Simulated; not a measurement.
How far is PAW off for BaGaSnH?

```yaml
crystal:
  lattice:
    - [4.59140, 0.00000, 0.00000]
    - [-2.29570, 3.97627, 0.00000]
    - [0.00000, 0.00000, 5.42570]
  atoms:
    - { symbol: Ba, position: [0.33333, 0.66667, 0.00000] }
    - { symbol: Ga, position: [0.00000, 0.00000, 0.58770] }
    - { symbol: Sn, position: [0.66667, 0.33333, 0.45940] }
    - { symbol: H, position: [0.00000, 0.00000, 0.90920] }
```

Atoms are numbered in the order listed.

The cell is COD entry 4124025, as deposited and not checked against the literature; nothing was relaxed.

Spin–orbit coupling is left out, though it moves levels of the heavy atoms by tenths of an eV or more.

All numbers are computed: DFT, PBE, PAW with the program's default frozen-core files, scalar-relativistic; DFT, PBE, all-electron PAW with datasets made for the crystal, scalar-relativistic; DFT, PBE, all-electron LAPW, scalar-relativistic.

For PAW: a Γ-centred 6×6×5 k mesh, Fermi–Dirac smearing of 0.02 eV, cutoff 420 eV, no spin polarisation. The crystal-made all-electron datasets (AE datasets) take a cutoff of 360 eV at this cell. LAPW targets a basis error of 0.5 meV/atom. The runs share mesh, smearing and spin set-up. Plane-wave (PAW) pressures include the program's estimate of the Pulay term.

Stress and pressure are positive in compression.

Spin–orbit coupling is left out, which moves gradients at and beside heavy atoms by some per cent and at worst by a factor of two.

Levels count from the top of the valence band.

```
                             quantity     PAW  AE datasets    LAPW
                       pressure (GPa)   -0.06        -0.06   -0.06
                      stress xx (GPa)    0.07         0.07    0.08
                      stress zz (GPa)   -0.33        -0.33   -0.33
               force on Sn3, z (eV/Å)  -0.021       -0.021  -0.021
                force on H4, z (eV/Å)   0.029        0.028   0.027
                        band gap (eV)   0.109        0.110   0.110
       highest filled level at Γ (eV)  -0.503       -0.503  -0.503
         lowest empty level at Γ (eV)   0.535        0.535   0.535
       highest filled level at K (eV)  -0.901       -0.902  -0.902
         lowest empty level at K (eV)   0.732        0.731   0.731
       highest filled level at L (eV)  -1.215       -1.216  -1.216
         lowest empty level at L (eV)   1.463        1.463   1.463
field gradient Vzz at Ba1 (10²¹ V/m²)    5.14         5.15       –
field gradient Vzz at Ga2 (10²¹ V/m²)    2.56         2.54       –
field gradient Vzz at Sn3 (10²¹ V/m²)  -13.21       -12.97       –
 field gradient Vzz at H4 (10²¹ V/m²)    0.40         0.39       –
```

PAW's pressure differs from the LAPW value by about 0.01 GPa or less.

Cost: 3 timed runs behind this (inputs of 4 atoms) took 52 s to 2.2 min of wall time each, on one thread (processor not recorded). The program was a development build.
